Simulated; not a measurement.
The system is K2S.

```
CELL_PARAMETERS angstrom
0.00000 3.70694 3.70694
3.70694 0.00000 3.70694
3.70694 3.70694 0.00000
ATOMIC_POSITIONS crystal
K 0.25000 0.25000 0.25000
K 0.75000 0.75000 0.75000
S 0.00000 0.00000 0.00000
```

The cell is a database's computed one.

Base run:

* Program: an electronic-structure code
* Functional: r2SCAN
* Potentials or basis: all-electron LAPW, scalar-relativistic
* Cutoff: 119 eV (chosen from the basis error)
* Basis error allowed: 0.002 eV/atom
* k mesh: 6 × 6 × 6
* Occupations: fermi-dirac, width 0.05 eV
* Spin: no spin polarisation

Its results: band gap on the k mesh 2.75 eV, indirect (least direct gap 2.94 eV); pressure -0.1 GPa.

Q: The run is repeated on the same cell with these changes: functional from r2SCAN to LDA. What comes out?

A: Band gap on the k mesh 2.10 eV, indirect (least direct gap 2.30 eV); pressure -1.8 GPa.

r2SCAN gives the wider gap, since meta-GGAs in the generalised Kohn-Sham scheme recover part of the derivative discontinuity.

Wall time of the runs with 3 atoms in the input: LDA band structure, 4.1 s; r2SCAN band structure, 6.8 s. They ran on 2 threads of Intel Xeon Platinum 8375C (Ice Lake). This isn't a like-for-like benchmark. The hosts were shared, and the program was a development build.
